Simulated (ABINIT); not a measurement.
Crystal: SiC (Moissanite 3C).

```
CELL_PARAMETERS angstrom
0.00000 2.17900 2.17900
2.17900 0.00000 2.17900
2.17900 2.17900 0.00000
ATOMIC_POSITIONS crystal
Si 0.00000 0.00000 0.00000
C 0.75000 0.75000 0.75000
```

Base run:

- Program: ABINIT 10.8.3 (patched build)
- Functional: PBE0
- Potentials or basis: SG15 NC PBE v1.2
- Cutoff: 816 eV
- k mesh: 6 × 6 × 6
- Occupations: fermi-dirac, width 0.05 eV
- Spin: no spin polarisation

Its results: band gap on the k mesh 2.42 eV, indirect (least direct gap 5.76 eV).

Problem. The run is repeated on the same cell with these changes: share of exact exchange from 0.15 to 0.35. What comes out?

Solution. Band gap on the k mesh 3.84 eV, indirect (least direct gap 7.43 eV).

Caveats: exact exchange is summed on a coarse mesh, which widens gaps by tenths of an eV.

A k mesh can miss the band edges.

Time and hardware: of two timed runs behind this (PBE0 single point; inputs of 2 atoms), the shorter took 81 s of wall time and the longer 2 min, on 4 MPI ranks of Arm Neoverse V2. The hosts were shared with other jobs, which can slow a run.
